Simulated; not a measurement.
# Te2Mo (P2_1/m): a series of runs

The runs below take Te2Mo through relaxation of cell and atoms, with revPBE, revPBE+D4.

All numbers are computed with an electronic-structure code; they aren't measurements. Logs are shortened: lines on timing, memory, paths and dates and some standing lists are left out, and cuts for length are marked.

### 1 The crystal as given

The structure is monoclinic, space group P2_1/m (No. 11). The conventional cell has a = 6.330 Å, b = 3.469 Å, c = 13.860 Å, α = 90.00°, β = 93.92°, γ = 90.00°. Around Te (site symmetry m) lie 3 Mo at 2.79 to 2.81 Å. Te (site symmetry m) has 3 Mo at 2.70 Å as nearest neighbours. Around Te (site symmetry m) lie 3 Mo at 2.79 to 2.82 Å. Te (site symmetry m) is surrounded by 3 Mo at 2.70 to 2.71 Å. Mo (site symmetry m) has 6 Te at 2.70 to 2.82 Å and 2 Mo at 2.89 Å as nearest neighbours. Mo (site symmetry m) is surrounded by 6 Te at 2.70 to 2.81 Å and 2 Mo at 2.90 Å.

### 2 Relaxation of cell and atoms, revPBE

input.yaml

```yaml
crystal:
  lattice:
    - [6.33, 0.0, 0.0]
    - [0.0, 3.469, 0.0]
    - [-0.9467947088, 0.0, 13.8276237937]
  atoms:
    - { symbol: Te, position: [0.9437, 0.75, 0.6045] }
    - { symbol: Te, position: [0.0563, 0.25, 0.3955] }
    - { symbol: Te, position: [0.903, 0.25, 0.8514] }
    - { symbol: Te, position: [0.097, 0.75, 0.1486] }
    - { symbol: Te, position: [0.4112, 0.75, 0.8955] }
    - { symbol: Te, position: [0.5888, 0.25, 0.1045] }
    - { symbol: Te, position: [0.4432, 0.25, 0.6484] }
    - { symbol: Te, position: [0.5568, 0.75, 0.3516] }
    - { symbol: Mo, position: [0.8167, 0.75, 0.9926] }
    - { symbol: Mo, position: [0.1833, 0.25, 0.0074] }
    - { symbol: Mo, position: [0.6819, 0.25, 0.4934] }
    - { symbol: Mo, position: [0.3181, 0.75, 0.5066] }
hamiltonian:
  xc: revpbe
  pseudopotentials: { kind: paw }
kpoints:
  mp_grid: { grid: [4, 8, 2] }
scf:
  occupations: { method: fermi_dirac, width: 0.05 }
output:
  forces: true
  stress: true
  write_density: true
  write_potential: true
  elf: true
  volumetric_format: npy
relax:
  f_tol: 0.01
  max_steps: 40
  cell: { stress_tol: 0.05 }
```

Potentials or basis: built-in PAW.

Command:

```
dft run input.yaml --threads 4 --pin off --max-ram 11264MiB --backend cpu --events-out ev --progress --plain --runs-dir out
```

The program printed:

```text
Warning: RAYON_NUM_THREADS=4 ignored (pool sized by the plan → 4); use --threads N
Engine: dft, x86_64-unknown-linux-gnu
Pseudopotentials: kind: paw
Pseudopotential: Te, paw, valence charge 16, recommended cutoff 420 eV (normal), Te.paw
Pseudopotential: Mo, paw, valence charge 14, recommended cutoff 420 eV (normal), Mo.paw
Functional definition: revPBE
  parameter kappa = 1.245
  parameter beta = 0.06672455060314922
  exchange = pbe_x(kappa = kappa, mu = beta*pi^2/3)
  correlation = pbe_c(beta = beta)
Crystal: 12 atoms, lattice volume = 303.638 Å³
Basis set: ecut = 420 eV, 5919 PW (Γ), exchange–correlation on 90×48×192 points (8 copies of the dense FFT grid, shifted against one another)
Bands: 111, of which v1, the nominal top of the filled ones, is band 92 counted from 1 (91 counted from 0)
Symmetry: 4 space group operations
Space group: P21/m (ITA 11), of the structure as read, at distance tolerance 6.7e-5 Å
k-points: 30 of 64
Non-local potential: Te, projectors of the file, l = 0: 2, l = 1: 2, l = 2: 2, l = 3: 2
Non-local potential: Mo, projectors of the file, l = 0: 3, l = 1: 2, l = 2: 2, l = 3: 1
PAW form: soft (Blöchl's): semilocal exchange-correlation on the pseudo side does not see the compensation charge
PAW frozen core: Te, regenerated for the run's functional, and the local potential with it (the file was generated under x = pbe(κ = 0.804, μ = 0.2195149727645171), c = pbe(β = 0.06672455060314922))
[... 351 lines left out ...]
  k-point 1: bands = ["-53.8567", "-53.8566", "-53.8040", "-53.8039", "-29.7324", "-29.7322", "-29.7268", "-29.7266", "-29.7151", "-29.7149", "-29.7140", "-29.7138", "-29.6832", "-29.6830", "-29.6768", "-29.6766", "-29.6592", "-29.6590", "-29.6464", "-29.6462", "-29.6369", "-29.6367", "-29.6348", "-29.6346", "-29.5790", "-29.5789", "-29.5763", "-29.5763", "-29.5625", "-29.5624", "-29.5604", "-29.5603", "-29.5122", "-29.5121", "-29.5020", "-29.5020", "-29.4590", "-29.4590", "-29.4521", "-29.4520", "-29.4435", "-29.4434", "-29.4393", "-29.4392", "-28.0730", "-28.0729", "-28.0141", "-28.0140", "-27.9720", "-27.9719", "-27.8682", "-27.8681", "-27.8113", "-27.8111", "-27.6721", "-27.6720", "-5.4802", "-5.4801", "-4.5665", "-4.5664", "-3.7995", "-3.7993", "-3.5629", "-3.5629", "1.7263", "1.7264", "2.3449", "2.3449", "2.6695", "2.6696", "3.3664", "3.3666", "4.4922", "4.4926", "4.8501", "4.8503", "4.9445", "4.9446", "5.2999", "5.3004", "5.5668", "5.5669", "5.9143", "5.9144", "6.2625", "6.2629", "6.6409", "6.6411", "6.8772", "6.8773", "7.3963", "7.3963", "7.8173", "7.8174", "8.2500", "8.2500", "8.8492", "8.8497", "9.2733", "9.2734", "9.4003", "9.4004", "10.3512", "10.3514", "10.4989", "10.4990", "10.5027", "10.5028", "11.2913", "11.2943", "12.1280"]
  k-point 2: bands = ["-53.8539", "-53.8538", "-53.8053", "-53.8052", "-29.7294", "-29.7292", "-29.7237", "-29.7235", "-29.7157", "-29.7155", "-29.7154", "-29.7152", "-29.6845", "-29.6843", "-29.6784", "-29.6782", "-29.6585", "-29.6583", "-29.6467", "-29.6465", "-29.6370", "-29.6368", "-29.6350", "-29.6348", "-29.5758", "-29.5757", "-29.5733", "-29.5733", "-29.5639", "-29.5638", "-29.5618", "-29.5617", "-29.5128", "-29.5127", "-29.5035", "-29.5035", "-29.4589", "-29.4588", "-29.4522", "-29.4522", "-29.4430", "-29.4430", "-29.4391", "-29.4390", "-28.0718", "-28.0717", "-28.0319", "-28.0318", "-27.9639", "-27.9638", "-27.8820", "-27.8819", "-27.8033", "-27.8032", "-27.6739", "-27.6738", "-5.3112", "-5.3099", "-4.4587", "-4.4562", "-3.7194", "-3.7191", "-3.4557", "-3.4550", "1.8991", "1.9013", "2.5162", "2.5452", "2.7362", "2.7393", "3.4266", "3.4413", "4.3747", "4.3867", "4.5177", "4.5236", "4.7811", "4.7832", "5.0286", "5.0372", "5.5340", "5.5346", "5.8764", "5.9221", "6.1276", "6.1700", "6.3553", "6.3575", "6.8366", "6.8890", "7.0477", "7.0567", "7.2070", "7.2138", "8.4703", "8.4770", "9.0523", "9.0534", "9.0632", "9.1126", "9.2025", "9.2188", "9.5117", "9.5210", "9.9244", "9.9632", "10.4099", "10.4317", "11.3387", "11.9650", "12.2858"]
  k-point 29: bands = ["-53.8252", "-53.8252", "-53.8251", "-53.8251", "-29.7247", "-29.7247", "-29.7245", "-29.7245", "-29.7063", "-29.7063", "-29.7061", "-29.7061", "-29.6899", "-29.6899", "-29.6897", "-29.6897", "-29.6519", "-29.6519", "-29.6517", "-29.6517", "-29.6362", "-29.6362", "-29.6360", "-29.6360", "-29.5701", "-29.5701", "-29.5701", "-29.5701", "-29.5563", "-29.5563", "-29.5563", "-29.5563", "-29.5140", "-29.5140", "-29.5140", "-29.5140", "-29.4552", "-29.4552", "-29.4551", "-29.4551", "-29.4390", "-29.4390", "-29.4389", "-29.4389", "-28.1213", "-28.1213", "-28.1211", "-28.1211", "-27.9091", "-27.9091", "-27.9090", "-27.9090", "-27.7305", "-27.7305", "-27.7304", "-27.7304", "-3.5837", "-3.5837", "-3.5834", "-3.5834", "-3.1898", "-3.1898", "-3.1896", "-3.1896", "1.6223", "1.6223", "1.6226", "1.6226", "2.6241", "2.6241", "2.6247", "2.6247", "3.9238", "3.9238", "3.9275", "3.9275", "4.8521", "4.8521", "4.8523", "4.8523", "4.9640", "4.9640", "4.9661", "4.9661", "5.5025", "5.5025", "5.5029", "5.5029", "6.3526", "6.3526", "6.3540", "6.3540", "8.2902", "8.2902", "8.2911", "8.2911", "9.0322", "9.0322", "9.0366", "9.0366", "9.4377", "9.4377", "9.4411", "9.4411", "10.5267", "10.5267", "10.5328", "10.5328", "11.7106", "11.7106", "11.7347"]
--- Relaxed structure (19 steps of the walk, 19 accepted, 3 SCFs on fresh bases) ---
  F+E_penalty+E_count = -75737.41674722 eV   max|allowed force component| = 1.040e-3 eV/Å   (the final SCF, on the basis selected at the relaxed cell)
  cell:  # Å, volume = 440.0241 Å³
    - [6.414524102523634, 0.0, 0.07018917144914393]
    - [0.0, 3.490128022354117, 0.0]
    - [-0.806111851903503, 0.0, 19.646070427718744]
  atoms:
    - { symbol: Te, position: [0.936748396490455, 0.75, 0.575257833634438] }
    - { symbol: Te, position: [0.06325160350954455, 0.25, 0.42474216636556217] }
    - { symbol: Te, position: [0.9109691571964695, 0.25, 0.894822540285448] }
    - { symbol: Te, position: [0.0890308428035305, 0.75, 0.1051774597145517] }
    - { symbol: Te, position: [0.4228793792879444, 0.75, 0.9247390891497519] }
    - { symbol: Te, position: [0.5771206207120555, 0.25, 0.0752609108502481] }
    - { symbol: Te, position: [0.43034881745153053, 0.25, 0.6051786803221275] }
    - { symbol: Te, position: [0.5696511825484694, 0.75, 0.39482131967787265] }
    - { symbol: Mo, position: [0.8182204704654936, 0.75, 0.9952986329492839] }
    - { symbol: Mo, position: [0.18177952953450585, 0.25, 0.004701367050715962] }
    - { symbol: Mo, position: [0.6809086309093664, 0.25, 0.4952968645867965] }
    - { symbol: Mo, position: [0.3190913690906334, 0.75, 0.5047031354132037] }
```

rho_z.tsv:

```text
# z_ang	rho[e/angstrom^3]
# format = dft-planar-average/11
# lattice	6.414524103	0.000000000	0.070189171
# lattice	0.000000000	3.490128022	0.000000000
# lattice	-0.806111852	0.000000000	19.646070428
# sites	12
# site	52	5.545073010	2.617596017	11.367305507
# site	52	0.063339241	0.872532006	8.348954092
# site	52	5.122106560	0.872532006	17.643686817
# site	52	0.486305690	2.617596017	2.072572782
# site	52	1.967126831	2.617596017	18.197170826
# site	52	3.641285419	0.872532006	1.519088773
# site	52	2.272641155	0.872532006	11.919588802
# site	52	3.335771095	2.617596017	7.796670797
# site	42	4.446172905	2.617596017	19.611137256
# site	42	1.162239346	0.872532006	0.105122343
# site	42	3.968440152	0.872532006	9.778429497
# site	42	1.639972099	2.617596017	9.937830102
0.000000	1.033962e0
0.145649	9.985471e-1
0.291298	8.954486e-1
0.436947	7.440102e-1
0.582596	5.849557e-1
0.728245	4.696368e-1
[... 127 lines left out ...]
19.371304	8.954486e-1
19.516953	9.985471e-1
```

Run time: 13 min. Hardware: 4 threads of Intel Xeon at 2.50GHz (Skylake/Cascade Lake), shared host; peak memory 2.1 GiB.

What came out:

| Quantity | Value |
| --- | --- |
| Free energy | -75737.4167 eV |
| Relaxed volume | 36.67 Å³/atom |
| Relaxed cell | a = 6.415 Å, b = 3.490 Å, c = 19.663 Å, α = 90.00°, β = 91.72°, γ = 90.00° |
| Space group after relaxing (to 0.05 Å) | P2_1/m (No. 11) |
| Energy gained by relaxing | 49.5 meV/atom |
| Ionic steps | 22 |
| Pressure after relaxing | 0.0 GPa |
| Band gap on the k mesh | none (metal or under the smearing width) |

Step by step:
```tsv
step	energy change (eV)	largest force (eV/Å)	volume (Å³)
1	0.0000	0.2158	303.64
2	-0.0360	0.4559	348.20
3	-0.3177	0.0979	337.54
4	-0.4141	0.1052	347.72
5	-0.4416	0.0537	358.79
6	-0.4442	0.0664	361.40
7	-0.4465	0.0174	359.78
8	-0.4467	0.0044	359.65
9	-0.4886	0.0046	359.65
10	-0.5116	0.0142	367.31
11	-0.5450	0.0318	382.32
12	-0.5624	0.0041	397.86
13	-0.5628	0.0045	405.73
14	-0.5634	0.0027	403.78
15	-0.5773	0.0028	403.78
16	-0.5806	0.0937	411.37
17	-0.5869	0.1078	426.16
18	-0.5885	0.0042	432.95
19	-0.5874	0.0448	441.80
20	-0.5880	0.0373	440.05
21	-0.5881	0.0011	440.02
22	-0.5941	0.0014	440.02
```

Final structure:
```cif
data_structure
_symmetry_space_group_name_H-M 'P 1'
_symmetry_Int_Tables_number 1
_cell_length_a 6.4149
_cell_length_b 3.4901
_cell_length_c 19.6626
_cell_angle_alpha 90.000
_cell_angle_beta 91.723
_cell_angle_gamma 90.000
_cell_volume 440.02
loop_
_atom_site_label
_atom_site_type_symbol
_atom_site_fract_x
_atom_site_fract_y
_atom_site_fract_z
_atom_site_occupancy
Te1 Te 0.93675 0.75000 0.57526 1
Te2 Te 0.06325 0.25000 0.42474 1
Te3 Te 0.91097 0.25000 0.89482 1
Te4 Te 0.08903 0.75000 0.10518 1
Te5 Te 0.42288 0.75000 0.92474 1
Te6 Te 0.57712 0.25000 0.07526 1
Te7 Te 0.43035 0.25000 0.60518 1
Te8 Te 0.56965 0.75000 0.39482 1
Mo1 Mo 0.81822 0.75000 0.99530 1
Mo2 Mo 0.18178 0.25000 0.00470 1
Mo3 Mo 0.68091 0.25000 0.49530 1
Mo4 Mo 0.31909 0.75000 0.50470 1
```

Caveat: the volume moved by over 15 %; the plane-wave basis is chosen anew once the cell has moved, so the energies of steps on either side of that aren't comparable; the volume moved by +45 % from the deposited cell, more than functionals usually miss; the PAW data sets come from PBE, with cores solved anew for the run's functional, which leaves a small shift of forces and pressure. The run has no spin-orbit coupling, so splittings on Te are missing.

### 3 Relaxation of cell and atoms, revPBE+D4

Changes to input.yaml since step 2:

```diff
@@ -21,2 +21,3 @@
   pseudopotentials: { kind: paw }
+  dispersion: d4
 kpoints:
@@ -28,6 +29,2 @@
   stress: true
-  write_density: true
-  write_potential: true
-  elf: true
-  volumetric_format: npy
 relax:
```

Potentials or basis: built-in PAW.

Command:

```
dft run input.yaml --threads 4 --pin off --max-ram 11264MiB --backend cpu --events-out ev --progress --plain --runs-dir out
```

The program printed:

```text
Warning: RAYON_NUM_THREADS=4 ignored (pool sized by the plan → 4); use --threads N
Engine: dft, x86_64-unknown-linux-gnu
Pseudopotentials: kind: paw
Pseudopotential: Te, paw, valence charge 16, recommended cutoff 420 eV (normal), Te.paw
Pseudopotential: Mo, paw, valence charge 14, recommended cutoff 420 eV (normal), Mo.paw
Functional definition: revPBE
  parameter kappa = 1.245
  parameter beta = 0.06672455060314922
  exchange = pbe_x(kappa = kappa, mu = beta*pi^2/3)
  correlation = pbe_c(beta = beta)
Crystal: 12 atoms, lattice volume = 303.638 Å³
Basis set: ecut = 420 eV, 5919 PW (Γ), exchange–correlation on 90×48×192 points (8 copies of the dense FFT grid, shifted against one another)
Bands: 111, of which v1, the nominal top of the filled ones, is band 92 counted from 1 (91 counted from 0)
Symmetry: 4 space group operations
Space group: P21/m (ITA 11), of the structure as read, at distance tolerance 6.7e-5 Å
k-points: 30 of 64
[... 163 lines left out ...]
  atom  10  Mo    -0.00213543     0.00000000     0.00115802
  atom  11  Mo     0.00097912     0.00000000    -0.00053604
  atom  12  Mo    -0.00097912    -0.00000000     0.00053604
  max |Σ_I F_I| component: 4.34e-19 eV/Å
--- Stress (GPa, compression-positive) ---
        0.002373      -0.000000       0.003431
       -0.000000       0.000357       0.000000
        0.003431       0.000000      -0.003700
  P = ⅓ Tr σ = -0.0003 GPa (-0.003 kbar)
--- Relaxed structure (7 steps of the walk, 5 accepted, 1 SCFs on fresh bases) ---
  F+E_penalty+E_count = -75747.61718746 eV   max|allowed force component| = 2.135e-3 eV/Å   (the final SCF, on the basis selected at the relaxed cell)
  cell:  # Å, volume = 286.8698 Å³
    - [6.323412370290363, 0.0, 0.002169540862108077]
    - [0.0, 3.467030478898679, 0.0]
    - [-0.9410701072519894, 0.0, 13.08473522403834]
  atoms:
    - { symbol: Te, position: [0.9464788627812728, 0.7500000000000003, 0.6083393532566904] }
    - { symbol: Te, position: [0.053521137218727276, 0.25000000000000006, 0.39166064674330975] }
    - { symbol: Te, position: [0.9037783445074972, 0.25000000000000006, 0.8426456999807879] }
    - { symbol: Te, position: [0.09622165549250306, 0.7500000000000003, 0.15735430001921233] }
    - { symbol: Te, position: [0.4115964992415694, 0.7500000000000003, 0.8921286375284191] }
    - { symbol: Te, position: [0.5884035007584307, 0.25000000000000006, 0.10787136247158098] }
    - { symbol: Te, position: [0.4419812518343911, 0.25000000000000006, 0.656726981797072] }
    - { symbol: Te, position: [0.5580187481656089, 0.7500000000000003, 0.3432730182029281] }
    - { symbol: Mo, position: [0.8171095836530646, 0.7500000000000003, 0.9920592430874812] }
    - { symbol: Mo, position: [0.18289041634693537, 0.25000000000000006, 0.007940756912518965] }
    - { symbol: Mo, position: [0.680577414462324, 0.25000000000000006, 0.49382803124221153] }
    - { symbol: Mo, position: [0.31942258553767616, 0.7500000000000003, 0.5061719687577887] }
```

It took 2.9 min on 4 threads of Intel Xeon at 2.50GHz (Skylake/Cascade Lake), shared host; peak memory 1.5 GiB.

Results:

```yaml
Free_energy: -75747.6172 eV
Relaxed_volume: 23.91 Å³/atom
Relaxed_cell: a = 6.323 Å, b = 3.467 Å, c = 13.119 Å, α = 90.00°, β = 94.09°, γ = 90.00°
Space_group_after_relaxing_to_0.05_Å: P2_1/m (No. 11)
Energy_gained_by_relaxing: 12.7 meV/atom
Ionic_steps: 6
Pressure_after_relaxing: 0.0 GPa
```

Forces in eV/Å, atoms in the order of the input:
```
Te   0.000  0.000  0.001
Te   0.000  0.000 -0.001
Te  -0.001  0.000 -0.001
Te   0.001  0.000  0.001
Te   0.001  0.000  0.000
Te  -0.001  0.000  0.000
Te   0.001  0.000 -0.001
Te  -0.001  0.000  0.001
Mo   0.002  0.000 -0.001
Mo  -0.002  0.000  0.001
Mo   0.001  0.000 -0.001
Mo  -0.001  0.000  0.001
```

The path:
```tsv
step	energy change (eV)	largest force (eV/Å)	volume (Å³)
1	0.0000	0.1899	303.64
2	-0.1110	0.0618	293.13
3	-0.1518	0.1305	287.44
4	-0.1561	0.0206	286.95
5	-0.1563	0.0024	286.87
6	-0.1529	0.0024	286.87
```

Final structure:
```
Te Mo
1.0
     6.32341    0.00000    0.00217
     0.00000    3.46703    0.00000
    -0.94107    0.00000   13.08474
Te Mo
8 4
Direct
  0.94648 0.75000 0.60834
  0.05352 0.25000 0.39166
  0.90378 0.25000 0.84265
  0.09622 0.75000 0.15735
  0.41160 0.75000 0.89213
  0.58840 0.25000 0.10787
  0.44198 0.25000 0.65673
  0.55802 0.75000 0.34327
  0.81711 0.75000 0.99206
  0.18289 0.25000 0.00794
  0.68058 0.25000 0.49383
  0.31942 0.75000 0.50617
```

Caveat: the plane-wave basis is chosen anew once the cell has moved, so the energies of steps on either side of that aren't comparable; the PAW data sets come from PBE, with cores solved anew for the run's functional, which leaves a small shift of forces and pressure. The run has no spin-orbit coupling, so splittings on Te are missing.
